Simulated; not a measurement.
Calculated Ti-47 nuclear quadrupole resonance for La4Ti3O12

Cell: a computed structure from the Materials Project (it need not be an observed phase).

Space group R-3:H (No. 148); a = 5.6022, c = 26.3701 Å, γ = 120.00°.

| site | Wyckoff | site symmetry | x | y | z |
| --- | --- | --- | --- | --- | --- |
| La1 | 6c | 3. | 0.0000 | 0.0000 | 0.8657 |
| La3 | 6c | 3. | 0.0000 | 0.0000 | 0.7126 |
| Ti5 | 3a | -3. | 0.0000 | 0.0000 | 0.0000 |
| Ti6 | 6c | 3. | 0.0000 | 0.0000 | 0.5756 |
| O8 | 18f | 1 | 0.7580 | 0.0970 | 0.5445 |
| O14 | 18f | 1 | 0.7688 | 0.1030 | 0.3746 |

One atom of each set is listed; the run and its k-mesh use a cell of 19 atoms with edges of 9.37, 9.37, 9.37 Å.

Computed with an electronic-structure code: DFT, r2SCAN, plane waves and PAW, scalar-relativistic, 500 eV cutoff, Γ-centred 5×5×5 k-points, Fermi–Dirac smearing 0.02 eV.

Ti-47: I = 5/2, Q = 302.0 mb (year-2017 value). Static lattice, zero field.

Sites with a gradient: Ti5 (1 atom; 6 O at 1.98 Å); Ti6 (2 atoms; 6 O at 1.88–2.12 Å).

(1) The simulated spectrum has lines at 1.82, 3.64, 4.50, 9.01 MHz. Sort them into the sets that belong together, and say which site each set most likely comes from.

## Answers

(1) For I = 5/2 and η = 0 the lines are 3|C_Q|/20 and twice that; η pulls their ratio below 2. Ti5: 1.82, 3.64 MHz (|C_Q| = 12.1 MHz, η = 0.00). Ti6: 4.50, 9.01 MHz (|C_Q| = 30.0 MHz, η = 0.00).

The sites follow from the calculation. An axis of threefold or higher order runs through Ti5 and Ti6, so V_zz lies along it and η is zero. Like point charges on the first shell alone (each adding as 1/d³) would give the same order.

The largest force is 0.4 eV/Å, so the atoms aren't at the calculated equilibrium and relaxing them would move these values.

Time and hardware: the run behind this (19 atoms in its input) took 3.7 min (wall time) on one thread of Arm Neoverse N1. Launch command: `dft run input.yaml --threads 1 --pin off --max-ram 2560MiB --backend cpu --events-out ev --progress --plain --runs-dir out`. The host was shared, and the program was a development build.
